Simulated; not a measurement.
The system is Ta2O5.

```
Ta O
1.0
     3.67700    0.00000    0.00000
     0.00000    3.89700    0.00000
     0.00000    0.00000    6.21700
Ta O
2 5
Direct
  0.00000 0.00000 0.00000
  0.50000 0.00000 0.50000
  0.00000 0.50000 0.00000
  0.50000 0.00000 0.00000
  0.50000 0.50000 0.50000
  0.00000 0.00000 0.68100
  0.00000 0.00000 0.31900
```

| Item | Value |
| --- | --- |
| Program | unnamed code |
| Task | relaxation of cell and atoms |
| Functional | PBE |
| Potentials or basis | built-in PAW |
| Cutoff | 420 eV (not typed: the program's choice for these potentials) |
| k mesh | 7 × 7 × 5 |
| Occupations | fermi-dirac, width 0.05 eV |
| Spin | no spin polarisation |
| Hubbard terms | Ta d U = 8 eV |

At the start: volume 12.73 Å³/atom.

Where does the relaxation end?

It ends after 9 steps and the volume is 13.64 Å³/atom (+7.2 %); space group Pmmm (No. 47, to 0.05 Å).

Step by step:
```
step  energy change (eV)  largest force (eV/Å)  volume (Å³)
   1              0.0000                0.9618        89.09
   2             -0.3357                0.5928        94.94
   3             -0.3518                0.1095        94.99
   4             -0.3545                0.0216        95.01
   5             -0.3544                0.0017        95.03
   6             -0.3978                0.0024        95.03
   7             -0.3978                0.0010        95.46
   8             -0.3977                0.0000        95.49
   9             -0.3995                0.0001        95.49
```

Final structure:
```
Ta O
1.0
     3.71253    0.00000    0.00000
     0.00000    3.89642    0.00000
     0.00000    0.00000    6.60146
Ta O
2 5
Direct
  0.00000 0.00000 0.00000
  0.50000 0.00000 0.50000
  0.00000 0.50000 0.00000
  0.50000 0.00000 0.00000
  0.50000 0.50000 0.50000
  0.00000 0.00000 0.67982
  0.00000 0.00000 0.32018
```

Caveat: the plane-wave basis is chosen anew once the cell has moved, so the energies of steps on either side of that aren't comparable; the pressure holds a Pulay correction of +0.6 GPa for the finite cutoff.

The PBE+U cell relaxation behind this (7 atoms in its input) needed 28 s of wall time on 4 threads of Arm Neoverse V2, with a peak memory of 0.56 GiB. Command: `dft run input.yaml --threads 4 --pin off --max-ram 11264MiB --backend cpu --events-out ev --progress --plain --runs-dir out`. The host was shared with other jobs. The program was a development build.
